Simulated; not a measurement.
Geometry optimisation: input, command and trajectory.

```yaml
crystal:
  lattice:
    - [2.6026079399, 1.5026163947, 2.8161393373]
    - [-2.6026079399, 1.5026163947, 2.8161393373]
    - [0.0, -3.0052327894, 2.8161393373]
  atoms:
    - { symbol: Ag, position: [0.0078830099, 0.0078830099, 0.0078830099] }
    - { symbol: "N", position: [0.4244768375, 0.4244768375, 0.4244768375] }
    - { symbol: O, position: [0.5636632027, 0.1389137471, 0.5636632027] }
    - { symbol: O, position: [0.5636632027, 0.5636632027, 0.1389137471] }
    - { symbol: O, position: [0.1389137471, 0.5636632027, 0.5636632027] }
basis:
  ecutwfc: 420
kpoints:
  mp_grid: { grid: [6, 6, 6] }
hamiltonian:
  xc: pbe
  dispersion: d3bj
scf:
  occupations: { method: gaussian, width: 0.02 }
output:
  forces: true
  stress: true
  eigenvalues: true
relax:
  adjacent_minimum: "off"
  f_tol: 0.01
  max_steps: 30
  cell: { stress_tol: 0.1, fix: [volume] }
```

```bash
dft run input.yaml --threads 1 --pin off --max-ram 2560MiB --backend cpu --events-out ev --progress --plain --runs-dir out
```

The calculation used DFT PBE+D3(BJ), scalar-relativistic, plane waves, PAW.

The volume is held at 1.03 times that of the relaxed cell.

Of 9 frames 8 are shown, positions in Å and forces in eV/Å; the SCF threshold varies from step to step. Steps run on the plane waves of an earlier cell, with a Pulay correction in the pressure. The basis is chosen afresh for the last frame, the zero of the energies, and at times for earlier ones too; energy and pressure step there, also at an unchanged geometry. The mark taken_back stands on steps that the optimiser undid.

```xyz
5
Lattice="2.6026 1.5026 2.8161 -2.6026 1.5026 2.8161 0.0000 -3.0052 2.8161" Properties=species:S:1:pos:R:3:forces:R:3 pbc="T T T" step=1 free_energy_over_end_meV_per_atom=2.80 pressure_GPa=-3.18
Ag    0.0000    0.0000    0.0666    0.0000    0.0000    0.0056
N     0.0000    0.0000    3.5862    0.0000    0.0000   -0.0219
O     1.1055   -0.6382    3.5659   -0.6121    0.3534    0.0054
O     0.0000    1.2765    3.5659    0.0000   -0.7068    0.0054
O    -1.1055   -0.6382    3.5659    0.6121    0.3534    0.0054
5
Lattice="2.5948 1.4981 2.8331 -2.5948 1.4981 2.8331 0.0000 -2.9962 2.8331" Properties=species:S:1:pos:R:3:forces:R:3 pbc="T T T" step=2 free_energy_over_end_meV_per_atom=0.53 pressure_GPa=-1.81
Ag    0.0000    0.0000    0.0613    0.0000    0.0000    0.0075
N     0.0000    0.0000    3.6112    0.0000    0.0000   -0.0874
O     1.0991   -0.6345    3.5881   -0.2369    0.1368    0.0266
O     0.0000    1.2691    3.5881    0.0000   -0.2735    0.0266
O    -1.0991   -0.6345    3.5881    0.2369    0.1368    0.0266
5
Lattice="2.5911 1.4960 2.8411 -2.5911 1.4960 2.8411 0.0000 -2.9920 2.8411" Properties=species:S:1:pos:R:3:forces:R:3 pbc="T T T" step=3 free_energy_over_end_meV_per_atom=2.45 pressure_GPa=-0.67 taken_back
Ag    0.0000    0.0000    0.0689    0.0000    0.0000    0.0147
N     0.0000    0.0000    3.5938    0.0000    0.0000    0.7380
O     1.0940   -0.6316    3.6050    0.0822   -0.0475   -0.2509
O     0.0000    1.2633    3.6050    0.0000    0.0950   -0.2509
O    -1.0940   -0.6316    3.6050   -0.0822   -0.0475   -0.2509
5
Lattice="2.5924 1.4967 2.8383 -2.5924 1.4967 2.8383 0.0000 -2.9935 2.8383" Properties=species:S:1:pos:R:3:forces:R:3 pbc="T T T" step=4 free_energy_over_end_meV_per_atom=0.14 pressure_GPa=-0.92
Ag    0.0000    0.0000    0.0636    0.0000    0.0000    0.0067
N     0.0000    0.0000    3.6150    0.0000    0.0000   -0.0132
O     1.0950   -0.6322    3.5950    0.0191   -0.0110    0.0022
O     0.0000    1.2644    3.5950    0.0000    0.0221    0.0022
O    -1.0950   -0.6322    3.5950   -0.0191   -0.0110    0.0022
5
Lattice="2.5925 1.4968 2.8382 -2.5925 1.4968 2.8382 0.0000 -2.9935 2.8382" Properties=species:S:1:pos:R:3:forces:R:3 pbc="T T T" step=5 free_energy_over_end_meV_per_atom=0.14 pressure_GPa=-1.04
Ag    0.0000    0.0000    0.0649    0.0000    0.0000    0.0059
N     0.0000    0.0000    3.6141    0.0000    0.0000    0.0000
O     1.0956   -0.6325    3.5946   -0.0185    0.0107   -0.0019
O     0.0000    1.2650    3.5946    0.0000   -0.0213   -0.0019
O    -1.0956   -0.6325    3.5946    0.0185    0.0107   -0.0019
5
Lattice="2.5931 1.4972 2.8367 -2.5931 1.4972 2.8367 0.0000 -2.9943 2.8367" Properties=species:S:1:pos:R:3:forces:R:3 pbc="T T T" step=6 free_energy_over_end_meV_per_atom=0.13 pressure_GPa=-0.99
Ag    0.0000    0.0000    0.0672    0.0000    0.0000    0.0043
N     0.0000    0.0000    3.6116    0.0000    0.0000    0.0021
O     1.0953   -0.6324    3.5922   -0.0023    0.0013   -0.0021
O     0.0000    1.2648    3.5922    0.0000   -0.0026   -0.0021
O    -1.0953   -0.6324    3.5922    0.0023    0.0013   -0.0021
5
Lattice="2.5931 1.4972 2.8367 -2.5931 1.4972 2.8367 0.0000 -2.9943 2.8367" Properties=species:S:1:pos:R:3:forces:R:3 pbc="T T T" step=7 free_energy_over_end_meV_per_atom=0.04 pressure_GPa=-0.98
Ag    0.0000    0.0000    0.0672    0.0000    0.0000    0.0043
N     0.0000    0.0000    3.6116    0.0000    0.0000    0.0021
O     1.0953   -0.6324    3.5922   -0.0020    0.0012   -0.0021
O     0.0000    1.2648    3.5922    0.0000   -0.0024   -0.0021
O    -1.0953   -0.6324    3.5922    0.0020    0.0012   -0.0021
5
Lattice="2.5897 1.4952 2.8443 -2.5897 1.4952 2.8443 0.0000 -2.9903 2.8443" Properties=species:S:1:pos:R:3:forces:R:3 pbc="T T T" step=9 free_energy_over_end_meV_per_atom=0.00 pressure_GPa=-0.90
Ag    0.0000    0.0000    0.0709    0.0000    0.0000    0.0007
N     0.0000    0.0000    3.6203    0.0000    0.0000   -0.0001
O     1.0952   -0.6323    3.6009    0.0002   -0.0001   -0.0002
O     0.0000    1.2647    3.6009    0.0000    0.0002   -0.0002
O    -1.0952   -0.6323    3.6009   -0.0002   -0.0001   -0.0002
```

Time: 14 s on 1 thread of AMD EPYC 9R45 96-Core Processor (Zen 5), on a shared host, peak memory 0.44 GiB.